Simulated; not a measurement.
**Stationary points along a deformation path in YN**

Level of theory: DFT r2SCAN, scalar-relativistic, plane waves, PAW. Settings: plane waves to 500 eV, k-mesh 12×12×8 (Γ-centred), Gaussian smearing 0.05 eV. No spin polarisation. Energies are free energies at this smearing, counted from the undisturbed cell; pressure is positive in compression.

Reference structure (as given, not relaxed at this level; it stands at -2.1 GPa; this form isn't the usual structure):

```yaml
crystal:
  lattice:
    - [4.03987, 0.00000, 0.00000]
    - [-2.01994, 3.49863, 0.00000]
    - [0.00000, 0.00000, 4.92983]
  atoms:
    - { symbol: Y, position: [0.33333, 0.66667, 0.75000] }
    - { symbol: Y, position: [0.66667, 0.33333, 0.25000] }
    - { symbol: N, position: [0.33333, 0.66667, 0.25000] }
    - { symbol: N, position: [0.66667, 0.33333, 0.75000] }
```

At fixed volume and fractional coordinates, lengths along (0.000, 0.000, 1.000) are scaled against those across it; ρ is that ratio over its starting value. V = 17.420 Å³/atom. Δσ is the stress along the axis less the mean stress across it (compression positive).

| ρ | ΔE (meV/atom) | Δσ (GPa) | space group |
| --- | --- | --- | --- |
| 0.850 | 229.0 | 44.70 | P6_3/mmc |
| 0.920 | 52.2 | 18.59 | P6_3/mmc |
| 1.000 | 0.0 | -0.15 | P6_3/mmc |
| 1.100 | 56.6 | -15.55 | P6_3/mmc |
| 1.200 | 193.5 | -27.86 | P6_3/mmc |

How does the stress give the slope of the energy, and where is the energy stationary?

Along the path d ln(length) is 2/3 d ln ρ on the axis and −1/3 d ln ρ across it, so dE/d ln ρ = −(2/3) V Δσ: the energy falls with ρ where Δσ is positive. Δσ vanishes or changes sign between ρ = 0.920 and 1.000, a minimum (near 1.00 by linear interpolation). Pairs of stationary points between two samples would go unseen, and could change a minimum read from distant neighbours into a maximum.

Integrate that slope from ρ = 1 to 1.200 by the trapezoid rule.

With V/N in Å³ and 1 eV/Å³ = 160.2 GPa the slopes at ρ = 1.000, 1.100, 1.200 are 11, 1127, 2019 meV/atom per unit of ln ρ. The steps add 54.3 + 136.9 = 191.2 meV/atom, against 193.5 from the energies; the trapezoid rule misses the curvature of the slope within each step.

1 further run of this set didn't finish or converge.

Cost: 5 runs of about 2.7 core-minutes in all, on Arm Neoverse N1 (shared hosts).